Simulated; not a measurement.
# CaSi2: structure types compared, part 3 of 3

2 trial structures of CaSi2 are relaxed, then compared.

DFT PBE, scalar-relativistic, plane waves, PAW. Earlier steps stand in the parts before.

### Step 9. Relaxing cell and atoms (candidate B)

input.yaml

```yaml
crystal:
  lattice:
    - [1.9348043877, 1.1170598341, 10.1159250539]
    - [-1.9348043877, 1.1170598341, 10.1159250539]
    - [0.0, -2.2341196682, 10.1159250539]
  atoms:
    - { symbol: Ca, position: [0.92008074, 0.92008074, 0.92008074] }
    - { symbol: Ca, position: [0.07991926, 0.07991926, 0.07991926] }
    - { symbol: Si, position: [0.65346771, 0.65346771, 0.65346771] }
    - { symbol: Si, position: [0.34653229, 0.34653229, 0.34653229] }
    - { symbol: Si, position: [0.18231615, 0.18231615, 0.18231615] }
    - { symbol: Si, position: [0.81768385, 0.81768385, 0.81768385] }
basis:
  ecutwfc: 420
kpoints:
  mp_grid: { grid: [12, 12, 12] }
hamiltonian:
  xc: pbe
scf:
  occupations: { method: gaussian, width: 0.1 }
output:
  forces: true
  stress: true
  eigenvalues: true
  write_density: true
  write_potential: true
  elf: true
  volumetric_format: npy
relax:
  adjacent_minimum: "off"
  f_tol: 0.01
  max_steps: 80
  cell: { stress_tol: 0.05 }
```

On the command line:

```console
dft run input.yaml --threads 1 --pin off --max-ram 2560MiB --backend cpu --events-out ev --progress --plain --runs-dir out
```

Standard output:

```text
Warning: RAYON_NUM_THREADS=1 ignored (pool sized by the plan → 1); use --threads N
basis.fft_grid_basis auto: the FFT boxes are laid along the combinations [[1, -1, 0], [0, 1, 0], [0, -1, 1]] of the cell's own vectors, 3.870, 10.360 and 3.870 Å long. The dense box has 27×72×27 points. Along the cell's own vectors, as sized, it would have 72×72×72, 7.11 times as many. Of the 12 symmetry operations that the crystal satisfies within crystal.symmetry.tolerance (time reversal apart; of a slab, those that keep its plane) the dense box along the cell's own vectors carries 12, and the one as laid loses 8 of those. basis.fft_grid_basis: typed keeps the cell's own vectors: state it where this run's energies or levels are differenced outside the engine with another run's, or held beside a run that keeps those vectors. Those combinations have planes normal to reciprocal vector 3, as the cell's own vectors have. Each planar average written beside output.write_density, output.write_potential has a row for each plane of the box: 27. The volumetric files lie along those combinations, not along the cell's own vectors: a cube or XSF file states them, and fields.json those of NumPy files.
Engine: dft, x86_64-unknown-linux-gnu
Pseudopotentials: kind: paw
Pseudopotential: Ca, paw, valence charge 10, recommended cutoff 420 eV (normal), Ca.paw
Pseudopotential: Si, paw, valence charge 4, recommended cutoff 420 eV (normal), Si.paw
Functional definition: PBE
  parameter kappa = 0.804
  parameter beta = 0.06672455060314922
  exchange = pbe_x(kappa = kappa, mu = beta*pi^2/3)
  correlation = pbe_c(beta = beta)
Crystal: 6 atoms, lattice volume = 131.181 Å³
Basis set: ecut = 420 eV, 2601 PW (Γ), FFT grids on a1−a2, a2, −a2+a3, exchange–correlation on 54×144×54 points (8 copies of the dense FFT grid, shifted against one another)
Bands: 24, of which v1, the nominal top of the filled ones, is band 18 counted from 1 (17 counted from 0)
Symmetry: 12 space group operations
Space group: R-3m (ITA 166), of the structure as read, at distance tolerance 5.1e-5 Å
k-points: 189 of 1728
Non-local potential: Ca, projectors of the file, l = 0: 3, l = 1: 2, l = 2: 2
Non-local potential: Si, projectors of the file, l = 0: 2, l = 1: 2, l = 2: 2
PAW form: soft (Blöchl's): semilocal exchange-correlation on the pseudo side does not see the compensation charge
PAW one-centre angular grid: Ca, 110 points (default); XC on 64 Gauss nodes
PAW one-centre angular grid: Si, 110 points (default); XC on 64 Gauss nodes
Initial density: superposition of atomic densities (neutral atoms: chi_scale 0, normalization atom), corrected by the library's trained network
Initial wavefunctions: pseudopotential atomic-orbital guess
Functional: x = pbe(κ = 0.804, μ = 0.2195149727645171), c = pbe(β = 0.06672455060314922)
SCF iter   1: F=—  HF=-6179.273272 eV  |F-HF|=—  |Δ(HF+E_count)|=         —  Δρ=3.24e-3  dr2=2.71e-2  ethr=1.77e-3  ⟨swp⟩=10.0  Hψ=28165  notcnv=0
preconditioner: auto → Kerker (q_TF=auto, 2.199 Å⁻¹)  [metal: Δε(μ)=0.021 eV  Ē_g=6.571 eV  σ=0.100 eV  W_gap=0.12  n_scr=30 (ndim 8)  ℏωp=14.5 eV  f_vac=0.000  D(μ)=0.70/eV (n_scr^D=2)]
SCF iter   2: F=—  HF=-6179.271461 eV  |F-HF|=—  |Δ(HF+E_count)|=   1.81e-3  Δρ=1.97e-3  dr2=1.29e-2  ethr=7.53e-5  ⟨swp⟩=1.0  Hψ=6061  notcnv=0  defer=1
SCF iter   3: F=—  HF=-6179.269863 eV  |F-HF|=—  |Δ(HF+E_count)|=   1.60e-3  Δρ=2.59e-4  dr2=7.70e-4  ethr=3.58e-5  ⟨swp⟩=2.0  Hψ=5292  notcnv=0  defer=1
SCF iter   4: F=—  HF=-6179.269768 eV  |F-HF|=—  |Δ(HF+E_count)|=   9.52e-5  Δρ=1.34e-4  dr2=1.83e-4  ethr=2.14e-6  ⟨swp⟩=2.0  Hψ=4637  notcnv=0  defer=1
SCF iter   5: F=—  HF=-6179.269737 eV  |F-HF|=—  |Δ(HF+E_count)|=   3.12e-5  Δρ=5.18e-5  dr2=1.19e-5  ethr=5.09e-7  ⟨swp⟩=2.0  Hψ=4901  notcnv=0  defer=1
SCF iter   6: F=—  HF=-6179.269749 eV  |F-HF|=—  |Δ(HF+E_count)|=   1.18e-5  Δρ=2.20e-5  dr2=1.32e-6  ethr=3.31e-8  ⟨swp⟩=2.3  Hψ=6073  notcnv=0  defer=2
SCF iter   7: F=-6179.269749 eV  HF=-6179.269749 eV  |F-HF|=4.09e-9  |Δ(HF+E_count)|=   1.09e-7  Δρ=5.48e-6  dr2=8.84e-8  ethr=2.78e-10  ⟨swp⟩=11.4  Hψ=35224  notcnv=0
SCF 1 converged in 7 iterations: F = -6179.269749 eV  dr2 = 8.84e-8
relax step   1: F+E_penalty+E_count = -6179.26974885 eV  Δ(F+E_penalty+E_count) = +0.000e0 eV  max|allowed force component| = 1.293e-1 eV/Å  Δτ_max = 0.0000 Å  P = +0.414 GPa  Ω = 131.181 Å³  (7 SCF iters, dr2 threshold 1.00e-7 eV, accepted)
Crystal: 6 atoms, lattice volume = 131.419 Å³
Initial density: handed on by an earlier stage of this run
Initial wavefunctions: those handed on with the density
iter 1 solved again at ethr=2.14e-6 eV; its pass at ethr=3.10e-3 eV (dr2=7.71e-4 eV) is discarded
SCF iter   1: F=—  HF=-6179.273115 eV  |F-HF|=—  |Δ(HF+E_count)|=         —  Δρ=4.16e-4  dr2=8.41e-4  ethr=2.14e-6  ⟨swp⟩=2.5  Hψ=26686  notcnv=0
preconditioner: auto → Kerker (q_TF=auto, 2.199 Å⁻¹)  [metal: Δε(μ)=0.034 eV  Ē_g=6.544 eV  σ=0.100 eV  W_gap=0.19  n_scr=30 (ndim 8)  ℏωp=14.5 eV  f_vac=0.000  D(μ)=0.70/eV (n_scr^D=2)]
SCF iter   2: F=—  HF=-6179.273048 eV  |F-HF|=—  |Δ(HF+E_count)|=   6.69e-5  Δρ=2.54e-4  dr2=4.38e-4  ethr=2.14e-6  ⟨swp⟩=1.0  Hψ=4536  notcnv=0
SCF iter   3: F=—  HF=-6179.272992 eV  |F-HF|=—  |Δ(HF+E_count)|=   5.60e-5  Δρ=6.31e-5  dr2=6.18e-5  ethr=1.22e-6  ⟨swp⟩=1.5  Hψ=4656  notcnv=0
SCF iter   4: F=—  HF=-6179.272981 eV  |F-HF|=—  |Δ(HF+E_count)|=   1.06e-5  Δρ=4.13e-5  dr2=9.08e-6  ethr=1.72e-7  ⟨swp⟩=1.8  Hψ=5659  notcnv=0
SCF iter   5: F=-6179.272980 eV  HF=-6179.272980 eV  |F-HF|=7.67e-8  |Δ(HF+E_count)|=   1.60e-6  Δρ=1.23e-5  dr2=3.07e-7  ethr=1.67e-9  ⟨swp⟩=9.3  Hψ=35051  notcnv=0
SCF 2 converged in 5 iterations: F = -6179.272980 eV  dr2 = 3.07e-7
relax step   2: F+E_penalty+E_count = -6179.27297978 eV  Δ(F+E_penalty+E_count) = -3.231e-3 eV  max|allowed force component| = 5.197e-2 eV/Å  Δτ_max = 0.0084 Å  P = +0.222 GPa  Ω = 131.419 Å³  energy of the carried Pulay correction = -2.323e-5 eV  (5 SCF iters, dr2 threshold 6.00e-7 eV, accepted)
Crystal: 6 atoms, lattice volume = 131.927 Å³
Basis set: ecut = 420 eV, 2607 PW (Γ), FFT grids on a1−a2, a2, −a2+a3, exchange–correlation on 54×144×54 points (8 copies of the dense FFT grid, shifted against one another)
iter 1 solved again at ethr=1.92e-7 eV; its pass at ethr=3.10e-3 eV (dr2=6.92e-5 eV) is discarded
SCF iter   1: F=—  HF=-6179.273476 eV  |F-HF|=—  |Δ(HF+E_count)|=         —  Δρ=2.12e-4  dr2=7.80e-5  ethr=1.92e-7  ⟨swp⟩=3.1  Hψ=29526  notcnv=0
preconditioner: auto → Kerker (q_TF=auto, 2.197 Å⁻¹)  [metal: Δε(μ)=0.033 eV  Ē_g=6.529 eV  σ=0.100 eV  W_gap=0.18  n_scr=30 (ndim 8)  ℏωp=14.5 eV  f_vac=0.000  D(μ)=0.69/eV (n_scr^D=2)]
SCF iter   2: F=—  HF=-6179.273476 eV  |F-HF|=—  |Δ(HF+E_count)|=   2.11e-7  Δρ=1.30e-4  dr2=3.30e-5  ethr=1.92e-7  ⟨swp⟩=1.0  Hψ=4536  notcnv=0
SCF iter   3: F=—  HF=-6179.273469 eV  |F-HF|=—  |Δ(HF+E_count)|=   6.38e-6  Δρ=2.01e-5  dr2=2.55e-6  ethr=9.17e-8  ⟨swp⟩=2.1  Hψ=6288  notcnv=0
SCF iter   4: F=—  HF=-6179.273469 eV  |F-HF|=—  |Δ(HF+E_count)|=   1.95e-7  Δρ=9.66e-6  dr2=5.04e-7  ethr=7.07e-9  ⟨swp⟩=2.5  Hψ=7427  notcnv=0
SCF iter   5: F=-6179.273469 eV  HF=-6179.273469 eV  |F-HF|=7.56e-8  |Δ(HF+E_count)|=   4.79e-8  Δρ=3.32e-6  dr2=9.55e-8  ethr=5.15e-10  ⟨swp⟩=9.4  Hψ=29662  notcnv=0
SCF 3 converged in 5 iterations: F = -6179.273469 eV  dr2 = 9.55e-8
relax step   3: F+E_penalty+E_count = -6179.27346885 eV  Δ(F+E_penalty+E_count) = -4.891e-4 eV  max|allowed force component| = 7.408e-3 eV/Å  Δτ_max = 0.0048 Å  P = -0.053 GPa  Ω = 131.927 Å³  energy of the carried Pulay correction = -7.258e-5 eV  (5 SCF iters, dr2 threshold 1.85e-7 eV, accepted)
Crystal: 6 atoms, lattice volume = 131.823 Å³
iter 1 solved again at ethr=1.35e-8 eV; its pass at ethr=3.10e-3 eV (dr2=4.88e-6 eV) is discarded
SCF iter   1: F=—  HF=-6179.273506 eV  |F-HF|=—  |Δ(HF+E_count)|=         —  Δρ=5.69e-5  dr2=5.49e-6  ethr=1.35e-8  ⟨swp⟩=3.8  Hψ=31378  notcnv=0
preconditioner: auto → Kerker (q_TF=auto, 2.198 Å⁻¹)  [metal: Δε(μ)=0.033 eV  Ē_g=6.529 eV  σ=0.100 eV  W_gap=0.18  n_scr=30 (ndim 8)  ℏωp=14.5 eV  f_vac=0.000  D(μ)=0.68/eV (n_scr^D=2)]
SCF iter   2: F=—  HF=-6179.273519 eV  |F-HF|=—  |Δ(HF+E_count)|=   1.24e-5  Δρ=3.58e-5  dr2=2.55e-6  ethr=1.35e-8  ⟨swp⟩=1.0  Hψ=4536  notcnv=0
SCF iter   3: F=—  HF=-6179.273518 eV  |F-HF|=—  |Δ(HF+E_count)|=   2.75e-7  Δρ=4.88e-6  dr2=1.79e-7  ethr=7.07e-9  ⟨swp⟩=2.2  Hψ=5827  notcnv=0
SCF iter   4: F=—  HF=-6179.273518 eV  |F-HF|=—  |Δ(HF+E_count)|=   1.02e-8  Δρ=1.56e-6  dr2=3.21e-8  ethr=4.98e-10  ⟨swp⟩=2.0  Hψ=5005  notcnv=0
SCF iter   5: F=-6179.273518 eV  HF=-6179.273518 eV  |F-HF|=2.74e-9  |Δ(HF+E_count)|=   4.70e-9  Δρ=7.56e-7  dr2=3.90e-9  ethr=4.96e-11  ⟨swp⟩=7.2  Hψ=23498  notcnv=0
SCF 4 converged in 5 iterations: F = -6179.273518 eV  dr2 = 3.90e-9
relax step   4: F+E_penalty+E_count = -6179.27351848 eV  Δ(F+E_penalty+E_count) = -4.963e-5 eV  max|allowed force component| = 3.841e-3 eV/Å  Δτ_max = 0.0007 Å  P = +0.002 GPa  Ω = 131.823 Å³  energy of the carried Pulay correction = -6.244e-5 eV  (5 SCF iters, dr2 threshold 1.79e-8 eV, accepted)
Initial wavefunctions: pseudopotential atomic-orbital guess (no wavefunctions were taken with the density)
iter 1 solved again at ethr=2.48e-7 eV; its pass at ethr=3.10e-3 eV (dr2=8.91e-5 eV) is discarded
SCF iter   1: F=—  HF=-6179.273569 eV  |F-HF|=—  |Δ(HF+E_count)|=         —  Δρ=5.06e-6  dr2=5.54e-9  ethr=2.48e-7  ⟨swp⟩=3.3  Hψ=40035  notcnv=0
eigensolver tolerance schedule: the retry pair's looser diagonalisation over-reported the residual by 16090.42 of it (diagonalisation noise at an unbounded share of the residual, at the tolerance the schedule requests for it); recorded, not acted on — ethr = c·dr2/N_el stays at c = 1.0e-1
SCF iter   2: F=—  HF=-6179.273582 eV  |F-HF|=—  |Δ(HF+E_count)|=   1.29e-5  Δρ=2.66e-6  dr2=3.74e-9  ethr=1.54e-11  ⟨swp⟩=3.0  Hψ=10944  notcnv=0
SCF iter   3: F=—  HF=-6179.273582 eV  |F-HF|=—  |Δ(HF+E_count)|=   3.39e-8  Δρ=1.01e-6  dr2=1.63e-9  ethr=1.04e-11  ⟨swp⟩=1.0  Hψ=4536  notcnv=0
SCF iter   4: F=—  HF=-6179.273582 eV  |F-HF|=—  |Δ(HF+E_count)|=   4.57e-9  Δρ=1.88e-7  dr2=3.33e-10  ethr=4.53e-12  ⟨swp⟩=1.2  Hψ=4591  notcnv=0
SCF iter   5: F=-6179.273582 eV  HF=-6179.273582 eV  |F-HF|=1.46e-11  |Δ(HF+E_count)|=  3.09e-11  Δρ=6.92e-8  dr2=1.96e-11  ethr=1.00e-12  ⟨swp⟩=5.8  Hψ=22666  notcnv=0
SCF 5 converged in 5 iterations: F = -6179.273582 eV  dr2 = 1.96e-11
relax step   5: F+E_penalty+E_count = -6179.27358174 eV  Δ(F+E_penalty+E_count) = -6.326e-5 eV  max|allowed force component| = 3.863e-3 eV/Å  Δτ_max = 0.0000 Å  P = +0.002 GPa  Ω = 131.823 Å³  stress off target by 6.48e-3 GPa  SCF on the basis re-selected at this cell (its energy is not comparable with the rows above)  (5 SCF iters)
basis re-selected at this cell: Δ(F+E_penalty+E_count) = -6.326e-5 eV, ΔP = +0.001 GPa vs the last step (what re-selecting the basis moved, of the pressure what is left beyond the Pulay correction that the steps carried, after the strain that the cell walked since its last selection, with what the two solves' SCF thresholds leave and, on support functions, any second-order correction that the steps lacked; it is no measure of the basis error at this ecutwfc). This SCF's stress stands 6.48e-3 GPa from its target on what of the cell is left free (relax.cell.stress_tol is 5.00e-2 GPa) and its largest allowed force component is 3.86e-3 eV/Å (relax.f_tol is 1.00e-2 eV/Å): within both
SCF converged after 5 iterations
Free energy (F): -6179.273582 eV
Harris-Foulkes:  -6179.273582 eV  (|F-HF|=1.46e-11)
Internal energy: -6179.270172 eV  (E = F + TS)
E sigma→0 (E₀):  -6179.271877 eV
Entropy (-TS):   -0.003410 eV (-0.568 meV/atom)
Fermi energy:    7.718133 eV
--- Per-component energies (eV) ---
  E_band       = -248.581809
  E_kinetic    = 717.688224
  E_local      = -1654.005044  (includes V_loc(G=0)·N_el)
  E_nonlocal   = 230.561513
  E_hartree    = 563.158934
  E_xc         = -496.159724
  E_vxc        = -530.651324  (∫ρ·V_xc dr)
  E_paw        = -3767.326722  (= ΣΔE_a)
  E_vpaw       = -138.493054  (= ΣTr[D̂ρ^β])
  E_aug_tail   = 0.000014  (compensation charges beyond the density's cutoff)
  E_ewald      = -1773.187367
  E_smearing   = -0.003410  (= −TS)
  E_closure    = 0.000000  (closes the sum)
  Σ components = -6179.273582   (vs F -6179.273582, Δ=0.00e0)
--- Forces (eV/Å), atoms counted from 1 ---
  atom   1  Ca    -0.00000000     0.00000000    -0.00197802
  atom   2  Ca     0.00000000     0.00000000     0.00197802
  atom   3  Si     0.00000000     0.00000000     0.00269922
  atom   4  Si    -0.00000000    -0.00000000    -0.00269922
  atom   5  Si     0.00000000     0.00000000    -0.00386287
  atom   6  Si    -0.00000000    -0.00000000     0.00386287
  max |Σ_I F_I| component: 1.16e-17 eV/Å
--- Stress (GPa, compression-positive) ---
        0.006483       0.000000       0.000000
        0.000000       0.006483      -0.000000
        0.000000      -0.000000      -0.006182
  P = ⅓ Tr σ = 0.0023 GPa (0.023 kbar)
--- Band table (eV; the first three rows and the last of 189) ---
  k-point 0: bands = ["-33.4503", "-33.4501", "-14.5494", "-14.5329", "-14.4240", "-14.4240", "-14.4237", "-14.4237", "-3.9525", "-3.1968", "1.7358", "3.5047", "5.5061", "6.0998", "6.0998", "6.8381", "6.8381", "8.5210", "8.8391", "8.8391", "8.9145", "9.4593", "9.6691", "9.6691"]
  k-point 1: bands = ["-33.4495", "-33.4493", "-14.5473", "-14.5312", "-14.4333", "-14.4328", "-14.4261", "-14.4258", "-3.8703", "-3.1195", "1.8210", "3.4916", "5.4483", "5.6045", "5.9236", "6.1411", "6.6679", "8.4396", "8.8370", "9.0379", "9.1822", "9.6993", "9.9099", "9.9245"]
  k-point 2: bands = ["-33.4475", "-33.4473", "-14.5413", "-14.5268", "-14.4585", "-14.4576", "-14.4319", "-14.4315", "-3.6262", "-2.8887", "2.0499", "3.3403", "4.3322", "5.0566", "5.5405", "5.8651", "6.3022", "7.8081", "8.6468", "9.0830", "9.4313", "9.9370", "10.2195", "10.4431"]
  k-point 188: bands = ["-33.4502", "-33.4501", "-14.5436", "-14.5387", "-14.4241", "-14.4241", "-14.4236", "-14.4236", "-3.9248", "-3.2415", "2.3052", "2.5484", "6.1111", "6.1111", "6.7975", "6.7975", "7.0500", "7.0711", "8.9238", "8.9439", "9.0275", "9.0275", "9.8231", "9.8231"]
--- Relaxed structure (4 steps of the walk, 4 accepted, 1 SCFs on fresh bases) ---
  F+E_penalty+E_count = -6179.27358174 eV   max|allowed force component| = 3.863e-3 eV/Å   (the final SCF, on the basis selected at the relaxed cell)
  cell:  # Å, volume = 131.8227 Å³
    - [1.9385242303235861, 1.1192074862079333, 10.126445424048942]
    - [-1.9385242303235861, 1.1192074862079333, 10.126445424048942]
    - [1.2323293608765102e-33, -2.238414972415869, 10.126445424048942]
  atoms:
    - { symbol: Ca, position: [0.9198382764383342, 0.9198382764383342, 0.9198382764383342] }
    - { symbol: Ca, position: [0.08016172356166584, 0.08016172356166584, 0.08016172356166584] }
    - { symbol: Si, position: [0.653016947162014, 0.653016947162014, 0.653016947162014] }
    - { symbol: Si, position: [0.34698305283798603, 0.34698305283798603, 0.34698305283798603] }
    - { symbol: Si, position: [0.18260838175584143, 0.18260838175584143, 0.18260838175584143] }
    - { symbol: Si, position: [0.8173916182441586, 0.8173916182441586, 0.8173916182441586] }
```

It took 90 s on 1 thread of Intel Xeon 6975P-C (Granite Rapids), shared host; peak memory 0.78 GiB.

The steps of the relaxation:

| step | energy from step 1 (eV/cell) | largest force component (eV/Å) | pressure (GPa) | volume (Å³) |
| --- | --- | --- | --- | --- |
| 1 | 0.0000 | 0.1293 | 0.41 | 131.18 |
| 2 | -0.0032 | 0.0520 | 0.22 | 131.42 |
| 3 | -0.0037 | 0.0074 | -0.05 | 131.93 |
| 4 | -0.0038 | 0.0038 | 0.00 | 131.82 |
| 5 | -0.0038 | 0.0039 | 0.00 | 131.82 |

Step 1 is the start. Step 5 repeats the geometry before it on a plane-wave basis chosen anew for that cell, so its energy need not be comparable with the rows above.

Lengths and angles in the start's conventional setting:

|  | before | after | change |
| --- | --- | --- | --- |
| a (Å) | 3.870 | 3.877 | +0.2 % |
| b (Å) | 3.870 | 3.877 | +0.2 % |
| c (Å) | 30.348 | 30.379 | +0.1 % |
| volume (Å³/atom) | 21.86 | 21.97 | +0.5 % |
| shortest distance (Å) | 2.373 | 2.387 | +0.6 % |
| space group (0.01 Å) | R-3m | R-3m | same |

Forces and stress were held to the start's 12 operations: a distortion of lower symmetry was not tested.

The maps below are laid out on this run's own conventional cell (a, b, c = 3.877, 3.877, 30.379 Å).

Density in a lattice plane of the grid's cell (edges 3.88 and 30.38 Å, at 0.000 of the third edge), which holds Ca and Si.

Ten even steps from ' ' (0.03 e/Å³) to '@' (2.77 e/Å³):
```
::          
@@::      ::
            
....      ..
            
            
  ..      ..
            
            
      ..    
            
            
  ..      ..
            
            
....      ..
            
@@::      ::
::          
      ..    
```
Columns run along the first of these edges and rows up along the second, over one cell in 6 and 20 even steps from the bottom left corner. Atoms in the plane (fractional): Ca at (0.00, 0.92), Ca at (0.00, 0.08), Si at (1.00, 0.65), Si at (1.00, 0.35), Si at (0.00, 0.18), Si at (0.00, 0.82).

ELF in the same plane.

Values, 12 rows by 6 columns:
```
0.75 0.84 0.06 0.16 0.06 0.83
0.22 0.69 0.72 0.48 0.72 0.69
0.49 0.20 0.05 0.15 0.05 0.20
0.17 0.65 0.72 0.52 0.72 0.65
0.45 0.17 0.04 0.16 0.05 0.17
0.03 0.17 0.72 0.90 0.72 0.17
0.45 0.17 0.05 0.16 0.04 0.17
0.17 0.65 0.72 0.52 0.72 0.65
0.49 0.20 0.05 0.15 0.05 0.20
0.22 0.69 0.72 0.48 0.72 0.69
0.75 0.83 0.06 0.16 0.06 0.84
0.07 0.23 0.72 0.90 0.72 0.23
```
Columns run along the first of these edges and rows up along the second, over one cell in 6 and 12 even steps from the bottom left corner. Atoms in the plane (fractional): Ca at (0.00, 0.92), Ca at (0.00, 0.08), Si at (1.00, 0.65), Si at (1.00, 0.35), Si at (0.00, 0.18), Si at (0.00, 0.82).

Both are smooth fields of the valence electrons: close to the nuclei they are not physical.

Maxima of ELF outside the ion cores: 0.95 beside Si, off the lines to its neighbours, 1.1 Å from Si; 0.90 on the Si–Si line, 1.2 Å from Si.

### Step 10. Results

What follows sums up all 3 parts.

Formation energies count from the elements, computed with the same settings in runs not shown here.

```
candidate                                                            start  space group at the end  atoms  volume (Å³/atom)  energy above the lowest (meV/atom)  gap on the mesh (eV)  formation energy (eV/atom)
        B  structure listed in a database for this formula (R-3m, No. 166)                    R-3m      6             21.97                                 0.0                  0.00                      -0.385
        A             structure reported for this formula (P-3m1, No. 164)                   P-3m1      3             21.57                                19.7                  0.00                      -0.366
```

**Reading.** B (R-3m) is lowest, 20 meV/atom under A. Other structures, not tried here, may lie lower. With -0.39 eV/atom the lowest lies under the elements, which doesn't yet make it stable against other compounds of them.
